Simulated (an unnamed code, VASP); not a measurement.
# One calculation of Li, two programs

```
Li
1.0
     0.00000    2.16467    2.16467
     2.16467    0.00000    2.16467
     2.16467    2.16467    0.00000
Li
1
Cartesian
  0.0000 0.0000 0.0000
```

Change from the starting cell: volume scaled by 0.95, PAW files.

Alike in both runs: task electric field gradients; functional PBE; k mesh 16 × 16 × 16; occupations fermi-dirac, width 0.05 eV; no spin polarisation.

|  | VASP | unnamed code |
| --- | --- | --- |
| version | VASP 6.6.1 | unnamed code |
| potentials or method | VASP PAW PBE potentials, release 64 (Li_sv) | PAW with the unnamed code's default frozen-core files, scalar-relativistic |
| plane-wave cutoff (eV) | 520 | 420 |
| valence electrons in the cell | 3 | 3 |

```csv
,VASP,unnamed code,unnamed code less VASP
Vzz of the field gradient on the site that differs most (V/Å²),0.0,0.0,0.00
```

The functional is the same, so the differences come from potentials, cutoffs and numerics.

How long it took:

|  | VASP | unnamed code |
| --- | --- | --- |
| wall time | not given | 1.6 s |
| run on | 1 core | 1 thread |
| processor | Intel Xeon 6975P-C (Granite Rapids) | AMD EPYC 7B13 (Zen 3) |
| launch command | `mpirun -np 1 vasp_std > vasp.out` | `dft run input.yaml --threads 1 --pin off --max-ram 2048MiB --backend cpu --events-out ev --progress --plain --runs-dir out` |

Each time is that of a single run on a shared host, so it is rough. A run may also have computed things that aren't shown. The unnamed code was a development build.
